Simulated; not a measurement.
TiPt3:

```
Pt Ti
1.0
     3.89700    0.00000    0.00000
     0.00000    3.89700    0.00000
     0.00000    0.00000    3.89700
Pt Ti
3 1
Direct
  0.50000 0.50000 0.00000
  0.50000 0.00000 0.50000
  0.00000 0.50000 0.50000
  0.00000 0.00000 0.00000
```

Base run:

```yaml
Program: an electronic-structure code
Functional: LDA
Potentials_or_basis: all-electron LAPW, scalar-relativistic
Cutoff: 254 eV
Density_cutoff: 1018 eV
Basis_error_allowed: 0.002 eV/atom
k_mesh: 7 × 7 × 7
Occupations: fermi-dirac, width 0.05 eV
Spin: no spin polarisation
```

Its results: pressure -5.0 GPa.

The run is repeated on the same cell with these changes: functional from LDA to r2SCAN. What comes out?

Pressure 5.0 GPa.

Not every run made on this cell is shown here.

Of two timed runs behind this (inputs of 4 atoms), the shorter took 37 s of wall time and the longer 39 s, on 2 threads of Arm Neoverse V2. The hosts were shared with other jobs. The program was a development build.
